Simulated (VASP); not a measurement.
# Optical spectrum of independent particles: compounds in the rock-salt structure

PBE, independent-particle dielectric function, VASP 6.6.1. Cutoff, mesh and other numerical settings are chosen for each system.

| System | k mesh | ε at zero frequency, electronic | Direct gap on the mesh (eV) |
|---|---|---|---|
| SnSe | 10 × 10 × 10 | 35.89 | 0.58 |
| LiBr | 10 × 10 × 10 | 3.72 | 4.95 |
| KBr | 29 × 29 × 29 | 2.82 | 4.43 |
| RbBr | 8 × 8 × 8 | 2.78 | 4.36 |
| AgBr | 10 × 10 × 10 | 6.22 | 2.60 |
| BaTe | 8 × 8 × 8 | 7.12 | 1.71 |
| NaI | 12 × 12 × 12 | 3.69 | 3.64 |
| KI | 8 × 8 × 8 | 3.17 | 3.96 |

Limits: The pull between electron and hole is left out; the onset follows the functional's gap, which semilocal functionals make too small; spin-orbit coupling is left out, which matters most with heavy elements.

## Input for BaTe

INCAR:
```
PREC = Accurate
ENCUT = 230
ISMEAR = 0
SIGMA = 0.02
EDIFF = 1E-7
LASPH = True
KPAR = 4
LWAVE = True
LCHARG = False
LOPTICS = True
ALGO = Normal
NBANDS = 24
NEDOS = 2000
CSHIFT = 0.1
GGA = PE
```

KPOINTS:
```
k-points
0
Gamma
  8 8 8
```

POSCAR:
```
BaTe
1.0
    0.0000000000      3.4100000000      3.4100000000
    3.4100000000      0.0000000000      3.4100000000
    3.4100000000      3.4100000000      0.0000000000
Ba Te
1 1
Direct
    0.0000000000      0.0000000000      0.0000000000
    0.5000000000      0.5000000000      0.5000000000
```

Commands:
```
cat potpaw_PBE.64/Ba_sv/POTCAR potpaw_PBE.64/Te/POTCAR > POTCAR
mpirun -np 4 vasp_std > vasp.out
```

Run times: 8 timed runs behind this (inputs of 2 atoms) took 4.3 s to 3.2 min of wall time each (median 7.5 s), on 4 MPI ranks of various AMD EPYC and Intel Xeon processors. The hosts were shared with other jobs.
